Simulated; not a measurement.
## Yb vacancy in YbCu4Ag, calculated

Computed with a plane-wave PAW code (scalar-relativistic, PAW set soft_2): PBE, no spin polarisation, 420 eV cutoff, k-mesh 3×3×3.

The relaxed host crystal (no gap at this level of theory):

```cif
data_structure
_symmetry_space_group_name_H-M 'P 1'
_symmetry_Int_Tables_number 1
_cell_length_a 5.0660
_cell_length_b 5.0660
_cell_length_c 5.0660
_cell_angle_alpha 60.000
_cell_angle_beta 60.000
_cell_angle_gamma 60.000
_cell_volume 91.94
loop_
_atom_site_label
_atom_site_type_symbol
_atom_site_fract_x
_atom_site_fract_y
_atom_site_fract_z
_atom_site_occupancy
Ag1 Ag 0.25000 0.25000 0.25000 1
Cu1 Cu 0.62427 0.12720 0.62427 1
Cu2 Cu 0.62427 0.62427 0.12720 1
Cu3 Cu 0.62427 0.62427 0.62427 1
Cu4 Cu 0.12720 0.62427 0.62427 1
Yb1 Yb 0.00000 0.00000 0.00000 1
```

Supercell of 24 atoms, rows of the matrix [[1,-1,1],[1,1,-1],[-1,1,1]] times the cell vectors; Yb vacancy at (0.000, 0.000, 0.000) in fractions of the cell above. Atoms are relaxed at the host's cell, from a start shaken by 0.05 Å near the defect. The cell loses 1 of its 4 Yb, so this is a heavily defective crystal.

Q: How does the lattice relax around the defect?

A: Distances from the empty Yb site (Å), by shell of the perfect crystal:

| shell | perfect crystal | relaxed, charge 0 |
| --- | --- | --- |
| 12 Cu | 2.97 | 2.95 |
| 4 Ag | 3.10 | 2.94 |

```tsv
charge	gap of the cell on the mesh (eV)
0	0.00
```

Formation energy of the neutral defect: 2.36 eV, taking atoms from and to the elements' standard states (no corrections for gases), so it belongs to those chemical potentials alone.

Relaxed cell at charge 0:

```
YbCu4Ag V_Yb charge 0
1.0
     0.0000    7.1645    0.0000
     0.0000    0.0000    7.1645
     7.1645    0.0000    0.0000
Ag Cu Yb
4 16 3
Direct
  0.2645 0.2627 0.2368
  0.7381 0.2627 0.7633
  0.2645 0.7363 0.7632
  0.7380 0.7363 0.2368
  0.6247 0.3761 0.3736
  0.1282 0.3762 0.8766
  0.6245 0.8724 0.8767
  0.1259 0.8748 0.3752
  0.3781 0.6228 0.3726
  0.8744 0.6228 0.8766
  0.3779 0.1266 0.8767
  0.8765 0.1241 0.3754
  0.6246 0.6225 0.6267
  0.1285 0.6228 0.1230
  0.6244 0.1266 0.1235
  0.1259 0.1241 0.6247
  0.3779 0.3762 0.6268
  0.8742 0.3764 0.1234
  0.3778 0.8730 0.1233
  0.8766 0.8747 0.6246
  0.0015 0.4994 0.4998
  0.5012 0.9993 0.5002
  0.0010 0.9996 0.0000
```

Caveats: 4f shell without a U, which puts 4f levels too near the Fermi level; small supercell, so energies and levels can be off by tenths of an eV; one random start near the defect, so other minima are possible.

Wall times, where recorded: PBE single point (24 atoms), 12 s; PBE cell relaxation (6 atoms), 20 s; PBE relaxation (23 atoms), 4 min. They ran on 8 threads of Arm Neoverse V2. Launch command: `dft run input.yaml --threads 8 --pin off --max-ram 14336MiB --backend cpu --events-out ev --progress --plain --runs-dir out`. This isn't a like-for-like benchmark. The machines were shared, so the times are rough. The program was a development build.
